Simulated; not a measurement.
MgAlB₄, space group P6/mmm: an equation of state with a fit, run with the Python package of the program (0.2.0).

Script `run_eos.py`:
```python
# -*- coding: utf-8 -*-
from dataclasses import dataclass

import dft as az
import numpy as np
from scipy.optimize import curve_fit


@dataclass(frozen=True)
class RunConfig:
    extra_bands: int = 8
    functional: str = 'pbesol'
    cutoff_ev: int = 420
    beta: float = 0.4
    occupations: str = 'fermi_dirac'
    sigma: float = 0.1
    kgrid: tuple[int, ...] = (9, 9, 4)


settings = RunConfig()

VECTORS = np.array([
    [3.027322, 0.0, 0.0],
    [-1.513661, 2.621738, 0.0],
    [0.0, 0.0, 6.721942],
])
SITES = [
    ('Mg', [0.0, 0.0, 0.5]),
    ('Al', [0.0, 0.0, 0.0]),
    ('B', [2 / 3, 1 / 3, 0.233692]),
    ('B', [1 / 3, 2 / 3, 0.766308]),
    ('B', [1 / 3, 2 / 3, 0.233692]),
    ('B', [2 / 3, 1 / 3, 0.766308]),
]


def crystal_on(cell):
    crystal = az.Crystal(lattice=az.Lattice.of(cell))
    for symbol, position in SITES:
        crystal = crystal.atom(symbol, position)
    return crystal

def vinet(v, e0, v0, b0, b1):
    eta = (v / v0) ** (1 / 3)
    return e0 + 2 * b0 * v0 / (b1 - 1) ** 2 * (2 - (5 + 3 * b1 * (eta - 1) - 3 * eta) * np.exp(-1.5 * (b1 - 1) * (eta - 1)))

volumes, energies = [], []
for scale in np.linspace(0.94, 1.06, 7):
    cell = VECTORS * scale ** (1 / 3)
    model = (
        crystal_on(cell).calculation()
        .scf(extra_bands=settings.extra_bands)
        .functional(settings.functional)
        .basis(settings.cutoff_ev)
        .pseudopotentials('paw')
        .mixing('msr1', ndim=6, beta=settings.beta)
        .occupations(settings.occupations, width=settings.sigma)
        .kpoints(*settings.kgrid)
    )
    report = model.run().report
    volumes.append(abs(np.linalg.det(cell)) / len(SITES))
    energies.append(report['free_energy_ev'] / len(SITES))
    print(f'V = {volumes[-1]:8.4f} A^3/atom  F = {energies[-1]:.5f} eV/atom')

guess = (min(energies), volumes[int(np.argmin(energies))], 0.5, 4.5)
(e0, v0, b0, b1), _ = curve_fit(vinet, np.array(volumes), np.array(energies), p0=guess, maxfev=20000)
print(f'Vinet fit: V0 = {v0:.4f} A^3/atom, B0 = {160.21766 * b0:.1f} GPa, B1 = {b1:.2f}')
print('largest residual', round(1000 * float(np.abs(vinet(np.array(volumes), e0, v0, b0, b1) - energies).max()), 3), 'meV/atom')
```

Its results, one of them left out:

| V (Å³/atom) | F less the lowest row shown (meV/atom) |
| --- | --- |
| 8.358 | 19.52 |
| 8.536 | 8.33 |
| 8.714 | 1.96 |
| 8.892 | 0.00 |
| 9.070 | ? |
| 9.248 | 7.79 |
| 9.425 | 16.82 |

What is the missing energy at 9.070 Å³ an atom?

A third-order Birch-Murnaghan fit, E = E0 + (9 V0 B0 / 16) [(t - 1)³ B' + (t - 1)² (6 - 4t)] with t = (V0/V)^(2/3), through the 6 rows shown gives V0 = 8.887 Å³, B0 = 180.9 GPa, B' = 3.67 and E0 = 0.01 meV. At V = 9.070 Å³, t = 0.98651, and the fit interpolates to 2.07 meV. The run gave 2.06 meV, a miss of 0.01 meV.

These settings explore the input space; cutoff and mesh may be short of convergence. Shape and fractional positions are held along the curve, so the bulk modulus is an upper value where they are free to relax. The mesh is modest for a metal, so energies can be off by several to tens of meV an atom and pressures by half a GPa or more; differences at equal mesh fare better. This cell is a computed structure, which may not be the phase found in nature. Run time: 4.3 s on 1 thread of AMD EPYC 9R45 96-Core Processor (Zen 5), on a shared host, peak memory 0.45 GiB.
